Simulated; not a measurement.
**Migration of O in TiC**

Computed with DFT PBE, scalar-relativistic, plane waves, PAW. (420 eV cutoff, 5×5×5 k-mesh, Gaussian smearing of 0.10 eV, no spin polarisation)

In a supercell of 16 host sites, interstitial O hops to an equivalent place, moving 2.17 Å between the relaxed ends. Climbing-image nudged elastic band at fixed cell with images 0 (start) to 6 (end), the path measured over all atoms, converged to 0.05 eV/Å; the order of the saddle wasn't checked, and the small cell leaves errors of about a tenth of an eV.

Start:

```xyz
17
Lattice="0.0000 4.3328 -4.3328 -4.3328 0.0000 -4.3328 -4.3328 4.3328 0.0000" Properties=species:S:1:pos:R:3 pbc="T T T"
Ti   -2.1335   -0.0329   -2.1335
Ti   -2.1335    2.1839   -4.3503
Ti   -0.0176   -0.0329   -0.0176
Ti    0.0154    2.1510   -2.1664
Ti   -4.3503    2.1839   -2.1335
Ti   -4.3174    4.3328   -4.3174
Ti   -2.1664    2.1510    0.0154
Ti   -2.1664    4.3328   -2.1664
C    -4.4472    4.2030   -6.3693
C    -4.4472    2.2809   -4.4472
C    -2.1373    4.3037   -4.3465
C    -2.0366    2.2808   -2.0366
C    -6.4701    6.5129   -6.4701
C    -6.3693    4.2030   -4.4472
C    -4.3465    6.5129   -4.3465
C    -4.3465    4.3037   -2.1373
O    -3.2420    1.0754   -3.2419
```

Atom 17 jumps to (-5.408, 1.091, -3.242) Å.

(1) Give the energy along the band and the structure at its top.

Answers

(1)
```
image path (Å) E − E(0) (eV) O x (Å) O y (Å) O z (Å) force on O (eV/Å)
    0      0.00          0.000   -3.242    1.075   -3.242               0.00
    1      0.40          0.324   -3.570    1.078   -3.242               0.83
    2      0.80          0.793   -3.940    1.080   -3.242               1.42
    3      1.20          1.176   -4.325    1.083   -3.242               0.01
    4      1.60          0.793   -4.710    1.086   -3.242               1.42
    5      2.00          0.324   -5.080    1.088   -3.242               0.83
    6      2.41          0.000   -5.408    1.091   -3.242               0.00
```

Barrier 1.18 eV. Image 3:
```xyz
17
Lattice="0.0000 4.3328 -4.3328 -4.3328 0.0000 -4.3328 -4.3328 4.3328 0.0000" Properties=species:S:1:pos:R:3 pbc="T T T"
Ti   -2.1861   -0.0082   -2.1505
Ti   -2.1861    2.1746   -4.3333
Ti    0.0077   -0.1679   -0.1602
Ti    0.0077    2.1520   -2.1731
Ti   -4.3251    2.3343   -1.9908
Ti   -4.3251    4.3472   -4.3107
Ti   -2.1313    2.1746   -0.0005
Ti   -2.1313    4.3246   -2.1505
C    -4.3251    4.2043   -6.3630
C    -4.3251    2.2948   -4.4535
C    -2.1619    4.3209   -4.3370
C    -2.1555    2.1783   -2.1469
C    -6.4947    6.5110   -6.4796
C    -6.4883    4.3209   -4.3370
C    -4.3251    6.4687   -4.2946
C    -4.3251    4.3633   -2.1892
O    -4.3251    1.0831   -3.2418
```

Cost: 1 run of about 29 core-minutes, on Intel Xeon Platinum 8488C (Sapphire Rapids) (shared hosts).